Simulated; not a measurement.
Straining YTe

Theory: DFT PBE, scalar-relativistic, plane waves, PAW. Settings: 420 eV cutoff, 10×10×8 k-mesh, Gaussian smearing of 0.10 eV, no spin polarisation.

Reference structure (relaxed):

```
Y Te
1.0
     3.08400    3.08400    0.00000
    -3.08400    3.08400    0.00000
     0.00000    0.00000    6.16800
Y Te
2 2
Cartesian
  0.0000 0.0000 0.0000
  0.0000 3.0840 3.0840
  0.0000 3.0840 0.0000
  0.0000 0.0000 3.0840
```

Deformation: biaxial strain in the a-b plane, with the length and tilt of c and the atoms relaxed, all within the symmetry that the strain leaves. Energies are extrapolated to zero smearing. On this cell's mesh the reference holds a stress of up to 0.13 GPa.

```
strain (%)  ΔE (meV/atom) a (Å) b (Å) c (Å)
      -4.5           73.4  4.165  4.165  6.228
      -3.0           30.4  4.231  4.231  6.211
      -1.5            7.0  4.296  4.296  6.194
      +0.0            0.0  4.361  4.361  6.168
      +1.5            6.7  4.427  4.427  6.152
      +3.0           24.5  4.492  4.492  6.128
```

Question: What stiffness (1/V) d²E/dε² at zero strain does a cubic fit over all points give?

Answer: A cubic fit gives (1/V) d²E/dε² = 334 GPa at zero strain (twice the biaxial modulus).

Question: How does the free axis c answer a small strain?

Answer: Between the innermost points its strain is -0.23 times the applied one.

Wall times with 4 atoms in the input, where recorded: PBE single point, 31 s; PBE cell relaxation (5 runs), 2.7 to 3.7 min each. They ran on one thread (processor not recorded). Each time covers all that its run computed. The program was a development build.
